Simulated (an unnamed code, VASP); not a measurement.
# One calculation of InAs, two programs

Contents of INCAR:

```
ALGO = Normal
EDIFF = 1E-6
ENCUT = 520
GGA = PE
ISIF = 2
ISMEAR = 0
LASPH = T
LCHARG = F
LREAL = F
LWAVE = F
NBANDS = 26
NELM = 100
PREC = Accurate
SIGMA = 0.028000000000000004
```

KPOINTS

```
k-points
0
Gamma
  7 7 4
```

The input POSCAR:

```
InAs
1.0
    4.3113997005      0.0000000000      0.0000000000
   -2.1556998503      3.7337816665      0.0000000000
    0.0000000000      0.0000000000      7.0887855800
In As
2 2
Direct
    0.3333333333      0.6666666667      0.0005881400
    0.6666666667      0.3333333333      0.5005881400
    0.3333333333      0.6666666667      0.3749118600
    0.6666666667      0.3333333333      0.8749118600
```

The input input.yaml:

```yaml
crystal:
  lattice:
    - [4.3113997005, 0.0, 0.0]
    - [-2.1556998503, 3.7337816665, 0.0]
    - [0.0, 0.0, 7.08878558]
  atoms:
    - { symbol: In, position: [0.3333333333, 0.6666666667, 0.00058814] }
    - { symbol: In, position: [0.6666666667, 0.3333333333, 0.50058814] }
    - { symbol: As, position: [0.3333333333, 0.6666666667, 0.37491186] }
    - { symbol: As, position: [0.6666666667, 0.3333333333, 0.87491186] }
hamiltonian:
  xc: pbe
  pseudopotentials: { kind: paw }
kpoints:
  mp_grid: { grid: [7, 7, 4] }
scf:
  occupations: { method: gaussian, width: 0.028 }
output:
  forces: true
  stress: true
  eigenvalues: true
```

Measurements of this composition are mostly on another form, of space group No. 216.

Alike in both runs: task single point; functional PBE; k mesh 7 × 7 × 4; occupations gaussian, width 0.028 eV; no spin polarisation.

|  | VASP | unnamed code |
| --- | --- | --- |
| version | VASP 6.6.1 | unnamed code |
| potentials or method | VASP PAW PBE potentials, release 64 (In_d, As) | unnamed-code PAW |
| plane-wave cutoff (eV) | 520 | 420 |
| valence electrons in the cell | 36 | 56 |

```csv
,VASP,unnamed code,unnamed code less VASP
gap on the k mesh at the Fermi level (eV),none,none,-
pressure (GPa),2.0,2.0,-0.06
rms of the force components (eV/Å),0.006,0.006,0.0000
```

Atom by atom the forces differ by 0.000 eV/Å (rms over components). A gap of «none» marks a metal or a gap that the smearing closes. The functional is the same, so the differences come from potentials, cutoffs and numerics. The two sets of potentials don't hold the same shells in valence.

Caveats: this crystal is a semiconductor, whose small gap the functional closes, so the metal is an error of the method.

How long it took:

|  | VASP | unnamed code |
| --- | --- | --- |
| wall time | not given | 5.4 s |
| run on | 1 core | 2 threads |
| processor | Intel Xeon Platinum 8375C (Ice Lake) | Arm Neoverse V1 |
| launch command | `mpirun -np 1 vasp_std > vasp.out` | `dft run input.yaml --threads 2 --pin off --max-ram 5632MiB --backend cpu --events-out ev --progress --plain --runs-dir out` |

Each time is that of a single run on a shared host, so it is rough. A run may also have computed things that aren't shown. The unnamed code was a development build.
